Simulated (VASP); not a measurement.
Runs of VASP 6.6.1 on SnPd3 (Atokite). The structure is cubic, space group Pm-3m (No. 221). Conventional cell: a = 3.967 Å, b = 3.967 Å, c = 3.967 Å, α = 90.00°, β = 90.00°, γ = 90.00°. Sn (site symmetry m-3m) is surrounded by 12 Pd at 2.81 Å. Pd (site symmetry 4/mmm) is surrounded by 4 Sn at 2.81 Å and 8 Pd at 2.81 Å. 

```tsv
task	cell	k mesh	cutoff (eV)	gap on the mesh (eV)	pressure (GPa)	relaxed volume (Å³/atom)
relaxation of cell and atoms	relaxed	5 × 5 × 5	600	none	-0.2	16.50
relaxation of cell and atoms	relaxed	5 × 5 × 6	600	none	0.0	(a)
single point	P4/mmm, 16.48 Å³/atom	5 × 5 × 6	520	none	0.0	-
single point	Pm-3m, 16.49 Å³/atom	5 × 5 × 5	520	none	0.0	-
```

Alike in all rows: level PBE; potentials or basis VASP PAW PBE potentials, release 64 (Sn_d, Pd); no spin polarisation; smearing fermi-dirac 0.1 eV.

Fill in the values left out.

(a) 16.47.

A k mesh can miss the band edges, and the runs leave out spin-orbit coupling on Pd, Sn.

A gap of «none» marks a metal or a gap under the smearing width.

Wall-clock times with 4 atoms in the input: PBE single point (2 runs), 17 to 39 s each; PBE cell relaxation (2 runs), 49 s to 4.5 min each. They ran on one MPI rank of Intel Xeon Platinum 8259CL (Skylake/Cascade Lake). This isn't a like-for-like benchmark. The hosts were shared with other jobs.
